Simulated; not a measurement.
**LaGe**

**What was measured.** A cell as deposited of orthorhombic LaGe (space group Cmcm), temperature not stated, from the Crystallography Open Database (2004), has axes, shortest first, 4.559, 6.745, 13.766 Å and 26.46 Å³/atom.

The computed numbers are results of r²SCAN, scalar-relativistic (no spin polarisation) in a plane-wave PAW code at 500 eV, 8×8×4 k-mesh, Gaussian smearing of 0.05 eV; PAW files: the program's generated set soft_2.

```
La Ge
1.0
     2.29062   -6.97919    0.00000
     2.29062    6.97919    0.00000
     0.00000    0.00000    6.74666
La Ge
4 4
Direct
  0.95393 0.04607 0.75000
  0.04607 0.95393 0.25000
  0.77361 0.22639 0.25000
  0.22639 0.77361 0.75000
  0.59981 0.40019 0.55694
  0.40019 0.59981 0.05694
  0.40019 0.59981 0.44306
  0.59981 0.40019 0.94306
```

The chain of runs began from a cell as deposited in COD, expanded in volume.

The cell above was scaled in volume, and shape and atoms were relaxed at each volume within its symmetry. Energies are counted from the cell above.

```tsv
V (Å³/atom)	ΔE (meV/atom)	P from the stress (GPa)
25.886	9.28	2.84
26.425	2.29	1.38
26.964	0.00	0.02
27.503	1.94	-1.14
28.043	7.41	-2.11
28.852	20.94	-3.29
```

Problem. Do the energies and the pressures agree? Compare −ΔE/ΔV between neighbouring points (1 meV/Å³ = 0.1602 GPa) with the mean of their pressures.

Solution. 
```tsv
interval (Å³/atom)	−ΔE/ΔV (GPa)	mean P (GPa)
25.89 to 26.42	2.1	2.1
26.42 to 26.96	0.7	0.7
26.96 to 27.50	-0.6	-0.6
27.50 to 28.04	-1.6	-1.6
28.04 to 28.85	-2.7	-2.7
```
They differ by 0.03 GPa at most.

Problem. What do the two routes give for V0, B0 and B0′?

Solution. A third-order Birch–Murnaghan fit of the energies: V0 = 26.97 Å³/atom, B0 = 61 GPa, B0′ = 7.0. A polynomial of P in ln V, with B = −dP/d ln V at P = 0: V0 = 26.98 Å³/atom, B0 = 62 GPa, B0′ = 5.7. The two B0′ disagree, so these points don't fix it: the range is narrow, and mesh and smearing noise enter a third derivative strongly.

B0·V0 = 61.1 GPa × 26.97 Å³ = 10.29 eV/atom sets the scale: near the minimum ΔE ≈ ½ B0 V0 x², with x = V/V0 − 1, and a pressure of 0.6 GPa squeezes the volume by about 1 %. At the ends of the curve: x = −4.0 % predicts 8.3 meV/atom and the run gives 9.3; x = +7.0 % predicts 25.1 meV/atom and the run gives 20.9. The lopsidedness is anharmonic: atoms resist being pushed together more than being pulled apart.

**Comparison.** The computed cell (4.581, 6.747, 13.958 Å, 26.96 Å³/atom) differs from the database's by +1.9 % in volume, about +0.6 % in length. The axes miss by +0.5 %, +0.0 %, +1.4 %. The static lattice lacks zero-point motion and thermal expansion, roughly 0.8 to 1.9 % in volume at 300 K (room temperature assumed) by Grüneisen's rule, γ·3k_BT/(B0·V0) with γ of 1 to 2.5, so this level's own overestimate is larger than the figure, nearer 2.7 to 3.8 %.

Spin–orbit coupling, which matters for such heavy elements, is left out. The run is a metal.

Wall-clock times with 8 atoms in the input, where recorded: r2SCAN single point, 2.6 min; r2SCAN fixed-volume relaxation (5 runs), 2 to 5 min each. They ran on 4 threads of Arm Neoverse V1. Launch command: `dft run input.yaml --threads 4 --pin off --max-ram 8192MiB --backend cpu --events-out ev --progress --plain --runs-dir out`. Each time covers all that its run computed. The hosts were shared, so the times are rough. The program was a development build.
